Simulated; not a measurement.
Here is a calculation.

Contents of input.yaml:

```yaml
crystal:
  lattice:
    - [0.0, 2.8084536552, 2.8084536552]
    - [2.8084536552, 0.0, 2.8084536552]
    - [2.8084536552, 2.8084536552, 0.0]
  atoms:
    - { symbol: Se, position: [0.5, 0.5, 0.5] }
    - { symbol: Ge, position: [0.0, 0.0, 0.0] }
hamiltonian:
  xc: pbe
  pseudopotentials: { kind: paw }
kpoints:
  mp_grid: { grid: [8, 8, 8] }
  band_path:
    path:
      - [[0.0, 0.0, 0.0], [0.5, 0.0, 0.5], [0.5, 0.25, 0.75], [0.375, 0.375, 0.75], [0.0, 0.0, 0.0], [0.5, 0.5, 0.5], [0.625, 0.25, 0.625], [0.5, 0.25, 0.75], [0.5, 0.5, 0.5], [0.375, 0.375, 0.75]]
      - [[0.625, 0.25, 0.625], [0.5, 0.0, 0.5]]
    npoints: 14
scf:
  occupations: { method: fermi_dirac, width: 0.05 }
  n_extra_bands: 6
output:
  forces: true
  stress: true
  eigenvalues: true
  fatbands: false
```

Potentials or basis: built-in PAW.

Launch:

```sh
$ dft run input.yaml --threads 2 --pin off --max-ram 5632MiB --backend cpu --events-out ev --progress --plain --runs-dir out
```

(1) What does it give for the band gap along the path?

(2) What does it give for the band gap on the k mesh?

(3) What does it give for the pressure?

## Answers

(1) 0.08 eV, indirect (least direct gap 0.14 eV).

(2) 0.14 eV, direct.

(3) 1.5 GPa.

Caveat: the k mesh misses the band edges, so the gap on the mesh is wider than the one along the path.

Timing: the PBE band structure behind this (2 atoms in its input) needed 1.8 s of wall time on 2 threads of Arm Neoverse V2, with a peak memory of 0.32 GiB. The host was shared with other jobs. The program was a development build.
